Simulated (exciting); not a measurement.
Input of an exciting sodium run:

input.xml

```xml
<input>
  <title>SnS</title>
  <structure speciespath="./" tshift="false">
    <crystal scale="1">
      <basevect>0.000000000000 5.480205761415 5.480205761415</basevect>
      <basevect>5.480205761415 0.000000000000 5.480205761415</basevect>
      <basevect>5.480205761415 5.480205761415 0.000000000000</basevect>
    </crystal>
    <species speciesfile="Sn.xml" rmt="2.3">
      <atom coord="0.500000000000 0.500000000000 0.500000000000"/>
    </species>
    <species speciesfile="S.xml" rmt="1.9">
      <atom coord="0.000000000000 0.000000000000 0.000000000000"/>
    </species>
  </structure>
  <groundstate do="fromscratch" ngridk="8 8 8" rgkmax="7.5" gmaxvr="14" lmaxapw="10" lmaxmat="10" lmaxvr="8" xctype="LDA_PW" stype="Fermi Dirac" swidth="0.00073499" nempty="10" ValenceRelativity="iora*" epsengy="1e-05" epspot="1e-05" maxscl="60" tforce="true" outputlevel="normal"/>
</input>
```

Potentials or basis: all-electron LAPW+lo, shipped species files, valence relativity iora*.

The run is started by

```bash
$ OMP_NUM_THREADS=1 exciting_smp
```

(1) Predict the band gap on the k mesh.

## Answers

(1) 0.66 eV, indirect (least direct gap 0.68 eV).

Caveat: spin-orbit coupling is left out, which moves the levels of the heavy elements.

Time and hardware: the LDA single point behind this (2 atoms in its input) took 71 s (wall time) on one thread of Arm Neoverse V2. The host was shared with other jobs.
